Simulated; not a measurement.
Input for the program (plane-wave DFT, PAW):

```yaml
crystal:
  lattice:
    - [0.0, 4.993, 4.993]
    - [4.993, 0.0, 4.993]
    - [4.993, 4.993, 0.0]
  atoms:
    - { symbol: Zn, position: [0.0, 0.0, 0.0] }
    - { symbol: Zn, position: [0.25, 0.25, 0.25] }
    - { symbol: Cr, position: [0.625, 0.625, 0.625], spin: 3.0 }
    - { symbol: Cr, position: [0.125, 0.625, 0.625], spin: 3.0 }
    - { symbol: Cr, position: [0.625, 0.625, 0.125], spin: 3.0 }
    - { symbol: Cr, position: [0.625, 0.125, 0.625], spin: 3.0 }
    - { symbol: S, position: [0.3842, 0.3842, 0.3842] }
    - { symbol: S, position: [0.4026, 0.8658, 0.8658] }
    - { symbol: S, position: [0.3842, 0.3842, 0.8474] }
    - { symbol: S, position: [0.8658, 0.4026, 0.8658] }
    - { symbol: S, position: [0.8474, 0.3842, 0.3842] }
    - { symbol: S, position: [0.8658, 0.8658, 0.8658] }
    - { symbol: S, position: [0.3842, 0.8474, 0.3842] }
    - { symbol: S, position: [0.8658, 0.8658, 0.4026] }
basis:
  ecutwfc: 420
kpoints:
  mp_grid: { grid: [4, 4, 4] }
hamiltonian:
  xc: pbe
scf:
  occupations: { method: gaussian, width: 0.1 }
  lower_state_search: "off"
output:
  forces: true
  stress: true
  eigenvalues: true
  populations: true
magnetization:
  spin_polarized: true
```

Run as
```bash
dft run input.yaml --threads 4 --pin off --max-ram 10240MiB --backend cpu --events-out ev --progress --plain --runs-dir out
```

The calculation used an electronic-structure code, DFT PBE, scalar-relativistic, plane waves, PAW.

From the run's log, abridged (iterations and final results):

```
SCF iter   1: F=—  HF=-27376.425376 eV  |F-HF|=—  |Δ(HF+E_count)|=         —  Δρ=3.66e-2 (↑3.03e-2 ↓3.66e-2) dr2=7.49e0  dr2_m=7.90e-1  M=11.853 μB ∫|m|=12.712 μB  β_m=0.30  ethr=3.10e-3  ⟨swp⟩=6.9  Hψ=5080  notcnv=0
spin=Collinear: Kerker preconditioning applied to the charge; magnetization (m = ρ↑ − ρ↓) channel mixes plain (no charge-response kernel on spin).
SCF iter   2: F=—  HF=-27376.102249 eV  |F-HF|=—  |Δ(HF+E_count)|=   3.23e-1  Δρ=2.32e-2 (↑2.32e-2 ↓2.18e-2) dr2=2.65e0  dr2_m=6.76e-1  M=11.969 μB ∫|m|=12.980 μB  β_m=0.30  ethr=3.10e-3  ⟨swp⟩=2.0  Hψ=1823  notcnv=0  defer=144
Mixer restart at iter 2: flushing history
spin=Collinear: Resta preconditioning applied to the charge; magnetization (m = ρ↑ − ρ↓) channel mixes plain (no charge-response kernel on spin).
spin-set hold released at iteration 2 (the charge has settled, or the pull on large starting moments outlasts its swing): the magnetisation degrees of freedom join the quasi-Newton model from the next iteration; the mixer history was flushed
SCF iter   3: F=—  HF=-27376.176882 eV  |F-HF|=—  |Δ(HF+E_count)|=   7.46e-2  Δρ=1.75e-2 (↑1.75e-2 ↓1.60e-2) dr2=1.49e0  dr2_m=3.76e-1  M=11.969 μB ∫|m|=13.022 μB  β_m=0.65  ethr=2.07e-3  ⟨swp⟩=1.0  Hψ=1287  notcnv=0  defer=145
SCF iter   4: F=—  HF=-27376.308944 eV  |F-HF|=—  |Δ(HF+E_count)|=   1.32e-1  Δρ=3.94e-3 (↑3.94e-3 ↓2.09e-3) dr2=1.03e-1  dr2_m=2.68e-3  M=11.979 μB ∫|m|=13.076 μB  β_m=0.62  ethr=1.16e-3  ⟨swp⟩=2.8  Hψ=2043  notcnv=0  defer=143
SCF iter   5: F=—  HF=-27376.303766 eV  |F-HF|=—  |Δ(HF+E_count)|=   5.18e-3  Δρ=1.86e-3 (↑1.86e-3 ↓1.56e-3) dr2=3.82e-2  dr2_m=2.05e-4  M=11.982 μB ∫|m|=13.103 μB  β_m=0.66  ethr=8.03e-5  ⟨swp⟩=2.6  Hψ=2373  notcnv=0  defer=142
SCF iter   6: F=—  HF=-27376.307058 eV  |F-HF|=—  |Δ(HF+E_count)|=   3.29e-3  Δρ=7.65e-4 (↑7.65e-4 ↓7.16e-4) dr2=9.34e-3  dr2_m=2.74e-5  M=11.981 μB ∫|m|=13.084 μB  β_m=0.83  ethr=2.99e-5  ⟨swp⟩=1.4  Hψ=1210  notcnv=0  defer=142
SCF iter   7: F=—  HF=-27376.310519 eV  |F-HF|=—  |Δ(HF+E_count)|=   3.46e-3  Δρ=4.14e-4 (↑4.14e-4 ↓3.22e-4) dr2=1.30e-3  dr2_m=1.81e-5  M=11.980 μB ∫|m|=13.074 μB  β_m=0.68  ethr=7.29e-6  ⟨swp⟩=2.2  Hψ=1751  notcnv=0  defer=142
SCF iter   8: F=—  HF=-27376.310651 eV  |F-HF|=—  |Δ(HF+E_count)|=   1.32e-4  Δρ=1.21e-4 (↑1.21e-4 ↓8.68e-5) dr2=9.85e-5  dr2_m=3.98e-6  M=11.980 μB ∫|m|=13.070 μB  β_m=0.60  ethr=1.02e-6  ⟨swp⟩=2.0  Hψ=1833  notcnv=0  defer=142
SCF iter   9: F=—  HF=-27376.310567 eV  |F-HF|=—  |Δ(HF+E_count)|=   8.44e-5  Δρ=4.41e-5 (↑3.37e-5 ↓4.41e-5) dr2=1.10e-5  dr2_m=5.46e-7  M=11.980 μB ∫|m|=13.069 μB  β_m=0.80  ethr=7.69e-8  ⟨swp⟩=2.0  Hψ=1853  notcnv=0  defer=142
SCF iter  10: F=—  HF=-27376.310595 eV  |F-HF|=—  |Δ(HF+E_count)|=   2.80e-5  Δρ=1.09e-5 (↑1.09e-5 ↓7.27e-6) dr2=6.20e-7  dr2_m=5.31e-8  M=11.980 μB ∫|m|=13.070 μB  β_m=0.90  ethr=8.58e-9  ⟨swp⟩=2.0  Hψ=1970  notcnv=0  defer=142
SCF iter  11: F=-27376.310596 eV  HF=-27376.310596 eV  |F-HF|=9.55e-9  |Δ(HF+E_count)|=   1.29e-6  Δρ=3.75e-6 (↑3.75e-6 ↓1.92e-6) dr2=7.62e-8  dr2_m=3.11e-9  M=11.980 μB ∫|m|=13.070 μB  ethr=7.81e-11  ⟨swp⟩=9.2  Hψ=6082  notcnv=0
SCF 1 converged in 11 iterations: F = -27376.310596 eV  dr2 = 7.62e-8
SCF converged after 11 iterations
Magnetization: 11.9800 μB (69.9900 up, 58.0100 down)
Absolute magnetization: 13.0695 μB (∫|ρ↑−ρ↓|, with the PAW one-centre terms)
Spin contamination: 0.2091 ħ² per cell (⟨S²⟩ above its minimum at these occupations)
Per-site moments (μB) at R_I (Å): [(0.01895214, 0.95747767), (0.01895214, 0.95747767), (2.68256725, 0.99335621), (2.68256725, 0.99335621), (2.68256725, 0.99335621), (2.68256725, 0.99335621), (-0.04121163, 0.95747767), (-0.04121163, 0.95747767), (-0.04121163, 0.95747767), (-0.04121163, 0.95747767), (-0.04121163, 0.95747767), (-0.04121163, 0.95747767), (-0.04121163, 0.95747767), (-0.04121163, 0.95747767)]
Free energy (F): -27376.310596 eV
Harris-Foulkes:  -27376.310596 eV  (|F-HF|=9.55e-9)
Internal energy: -27376.308417 eV  (E = F + TS)
E sigma→0 (E₀):  -27376.309506 eV
Entropy (-TS):   -0.002179 eV (-0.156 meV/atom)
Fermi energy:    8.548627 eV
--- Per-component energies (eV) ---
  E_band       = -1019.587896
  E_kinetic    = 2485.767054
  E_local      = -12643.890054  (includes V_loc(G=0)·N_el)
  E_nonlocal   = 1779.424931
  E_hartree    = 5335.034641
  E_xc         = -1608.296466
  E_vxc        = -1513.714726  (∫ρ·V_xc dr)
  E_paw        = -13245.000385  (= ΣΔE_a)
  E_vpaw       = -1797.222763  (= ΣTr[D̂ρ^β])
  E_aug_tail   = 0.000832  (compensation charges beyond the density's cutoff)
  E_ewald      = -9479.348970
  E_smearing   = -0.002179  (= −TS)
--- Forces (eV/Å), atoms counted from 1 ---
  atom   1  Zn     0.00000000     0.00000000     0.00000000
  atom   2  Zn     0.00000000     0.00000000     0.00000000
  atom   3  Cr     0.00000000     0.00000000     0.00000000
  atom   4  Cr     0.00000000     0.00000000     0.00000000
  atom   5  Cr     0.00000000     0.00000000     0.00000000
  atom   6  Cr     0.00000000     0.00000000     0.00000000
  atom   7  S      0.18239887     0.18239887     0.18239887
  atom   8  S     -0.18239887     0.18239887     0.18239887
  atom   9  S     -0.18239887    -0.18239887     0.18239887
  atom  10  S      0.18239887    -0.18239887     0.18239887
  atom  11  S      0.18239887    -0.18239887    -0.18239887
  atom  12  S     -0.18239887    -0.18239887    -0.18239887
  atom  13  S     -0.18239887     0.18239887    -0.18239887
  atom  14  S      0.18239887     0.18239887    -0.18239887
--- Stress (GPa, compression-positive) ---
        0.935202       0.000000       0.000000
        0.000000       0.935202       0.000000
        0.000000       0.000000       0.935202
  P = ⅓ Tr σ = 0.9352 GPa (9.352 kbar)
--- Band table (eV; the first three rows and the last of 16) ---
  k-point 0 ↑: bands = ["-64.2181", "-64.2165", "-64.2165", "-64.2165", "-35.6054", "-35.5839", "-35.5839", "-35.5839", "-35.5634", "-35.5634", "-35.5609", "-35.5609", "-35.5609", "-35.5551", "-35.5551", "-35.5551", "-5.6961", "-4.2947", "-3.9858", "-3.9858", "-3.9858", "-3.8937", "-3.8937", "-3.8937", "1.3980", "1.5614", "1.5614", "1.5614", "1.5995", "1.5995", "1.6402", "1.6402", "1.6402", "1.7143", "1.7143", "2.2224", "2.6247", "2.6247", "2.6247", "4.0296", "4.0296", "4.8368", "4.8368", "5.3454", "5.3454", "5.3454", "5.6299", "5.6299", "5.6299", "5.7272", "5.7272", "5.7272", "6.4964", "6.4964", "6.4964", "6.5760", "6.7889", "6.7889", "7.3077", "7.3077", "7.3077", "7.6118", "7.6118", "7.611 ...
  k-point 1 ↑: bands = ["-64.2179", "-64.2166", "-64.2164", "-64.2164", "-35.6029", "-35.5852", "-35.5834", "-35.5834", "-35.5630", "-35.5630", "-35.5621", "-35.5608", "-35.5608", "-35.5562", "-35.5562", "-35.5551", "-5.5307", "-4.4460", "-4.1163", "-3.9987", "-3.9987", "-3.9204", "-3.8899", "-3.8899", "1.3625", "1.4835", "1.5559", "1.5559", "1.5984", "1.5984", "1.6286", "1.6286", "1.7084", "1.7084", "1.9388", "2.4763", "2.9185", "2.9185", "3.2624", "4.0127", "4.0127", "4.7328", "4.7328", "4.8511", "5.2053", "5.2053", "5.2618", "5.2943", "5.4777", "5.4777", "5.7820", "5.7820", "6.2359", "6.2359", "6.5246", "6.6680", "7.0405", "7.0405", "7.0577", "7.2339", "7.2339", "7.6116", "7.6829", "7.682 ...
  k-point 2 ↑: bands = ["-64.2177", "-64.2169", "-64.2164", "-64.2164", "-35.5998", "-35.5872", "-35.5828", "-35.5828", "-35.5633", "-35.5625", "-35.5625", "-35.5604", "-35.5604", "-35.5576", "-35.5576", "-35.5551", "-5.2131", "-4.8426", "-4.0779", "-4.0142", "-4.0103", "-4.0103", "-3.8873", "-3.8873", "1.3436", "1.4277", "1.5552", "1.5552", "1.5731", "1.5731", "1.6479", "1.6479", "1.6982", "1.6982", "2.4193", "2.7007", "3.4539", "3.4539", "3.7783", "3.7783", "3.9856", "4.5493", "4.5493", "4.8151", "4.8784", "4.9413", "5.1317", "5.1317", "5.1380", "5.1380", "5.1926", "5.9667", "5.9667", "6.2174", "6.2174", "6.8345", "7.1136", "7.1136", "7.1902", "7.1902", "7.4269", "7.5253", "7.6114", "7.724 ...
  k-point 7 ↓: bands = ["-61.2698", "-61.2698", "-61.2688", "-61.2688", "-32.6849", "-32.6849", "-32.6827", "-32.6827", "-32.6800", "-32.6800", "-32.6771", "-32.6771", "-32.6549", "-32.6549", "-32.6404", "-32.6404", "-4.8359", "-4.8359", "-4.4207", "-4.4207", "-3.8907", "-3.8907", "-3.8775", "-3.8775", "1.4045", "1.4045", "1.5855", "1.5855", "1.5972", "1.5972", "1.6822", "1.6822", "1.6871", "1.6871", "3.1637", "3.1637", "3.7958", "3.7958", "4.4407", "4.4407", "4.6498", "4.6498", "4.7349", "4.7349", "4.9576", "4.9576", "5.6231", "5.6231", "5.7182", "5.7182", "5.9654", "5.9654", "6.3220", "6.3220", "6.5441", "6.5441", "6.8452", "6.8452", "10.0226", "10.0226", "10.0516", "10.0516", "10.5504", " ...
--- Löwdin populations: 14 sites ---
  site symbol q [e]    m [muB]
     0     Zn     10.7161     0.0286
     1     Zn     10.7161     0.0286
     2     Cr     13.2912     3.0447
     3     Cr     13.2912     3.0447
     4     Cr     13.2912     3.0447
     5     Cr     13.2912     3.0447
     6      S      6.5586    -0.0589
     7      S      6.5586    -0.0589
     8      S      6.5586    -0.0589
     9      S      6.5586    -0.0589
    10      S      6.5586    -0.0589
    11      S      6.5586    -0.0589
    12      S      6.5586    -0.0589
    13      S      6.5586    -0.0589
  spilling = 0.007299 (of n_electrons = 128.000000)
```

Self-consistency was reached.

It took 7.1 s on 4 threads of Arm Neoverse V2, with other jobs on the host, peak memory 0.97 GiB.

The k mesh is coarse. Moments started parallel, and an antiferromagnetic order may lie lower.